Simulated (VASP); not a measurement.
Input of a VASP 6.6.1 run:

File INCAR:

```
SYSTEM = TePt
  ALGO = Normal
  EDIFF = 1E-7
  EDIFFG = -0.005
  ENCUT = 520
  GGA = PE
  IBRION = 2
  ISIF = 3
  ISMEAR = 0
  LASPH = .TRUE.
  LCHARG = .FALSE.
  LREAL = .FALSE.
  LWAVE = .FALSE.
  NELM = 120
  NSW = 60
  POTIM = 0.3
  PREC = Accurate
  SIGMA = 0.1
```

Contents of KPOINTS:

```
k-points
0
G
  8 8 8
  0 0 0
```

The input POSCAR:

```
TePt                                    
1.0
    2.0077955342      1.1592012936      6.8121232666
   -2.0077955342      1.1592012936      6.8121232666
   -0.0000000000     -2.3184025769      6.8121232665
  Te              Pt            
     2     2
Direct
     0.5964461733306097    0.5964461733306097    0.5964461733305304
     0.4035538266693903    0.4035538266693903    0.4035538266694697
     0.8694719563737485    0.8694719563737485    0.8694719563737733
     0.1305280436262515    0.1305280436262515    0.1305280436262267
```

Potentials or basis: VASP PAW PBE potentials, release 64 (Te, Pt).

The run is started by

```bash
$ cat potpaw_PBE.64/Te/POTCAR potpaw_PBE.64/Pt/POTCAR > POTCAR
$ mpirun -np 1 vasp_std > vasp.out
```

Task: Predict the band gap on the k mesh.

Result: None (metal or under the smearing width).

Task: Estimate the space group after relaxing (to 0.05 Å).

Result: R-3m (No. 166).

Task: Predict the relaxed cell.

Result: a = 7.200 Å, b = 7.200 Å, c = 7.200 Å, α = 32.38°, β = 32.38°, γ = 32.38°.

Final structure:
```
CELL_PARAMETERS angstrom
2.00771 1.15915 6.81628
-2.00771 1.15915 6.81628
0.00000 -2.31831 6.81628
ATOMIC_POSITIONS crystal
Te 0.59647 0.59647 0.59647
Te 0.40353 0.40353 0.40353
Pt 0.86947 0.86947 0.86947
Pt 0.13054 0.13054 0.13054
```

Spin-orbit coupling is left out, which matters for the levels of Pt, Te.

Run time: the PBE cell relaxation behind this (4 atoms in its input) needed 7 min of wall time on one MPI rank of Intel Xeon Platinum 8488C (Sapphire Rapids). The host was shared, so the time is rough.
